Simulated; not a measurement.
# Convergence of Pa

```xyz
1
Lattice="-1.9700 1.9700 1.6220 1.9700 -1.9700 1.6220 1.9700 1.9700 -1.6220" Properties=species:S:1:pos:R:3 pbc="T T T"
Pa    0.0000    0.0000    0.0000
```

The cell is COD entry 1537782, as deposited and not checked against the literature; nothing was relaxed.

Where the f shell is localised, expect the real compound to differ from this run without U.

No spin–orbit coupling, which matters for the heavy atoms here.

Level of theory: DFT, PBE, all-electron LAPW, scalar-relativistic.

Numerical set-up: a Γ-centred 13×13×13 k mesh, Fermi–Dirac smearing of 0.05 eV, basis error target 0.5 meV/atom, no spin polarisation. One setting is then changed at a time.

```tsv
basis error target (meV/atom)	free energy less the base's (meV/atom)	P (GPa)	cutoff chosen (eV)
0.5 (base)	0.0	-1.39	221
3	0.3	-1.39	181
10	?	-1.39	155
30	?	-1.36	134
0.1	0.0	-1.39	259
```

Task: What belongs in the row "30", column "free energy less the base's (meV/atom)"?

Result: 4.8.

Task: Fill in "free energy less the base's (meV/atom)" for the row "10".

Result: 1.4.

Timing: 5 timed runs behind this took 5.4 to 20 s of wall time each (median 8 s), on one thread of AMD EPYC 9R45 (Zen 5), where recorded. Some hosts were shared, and the program was a development build.
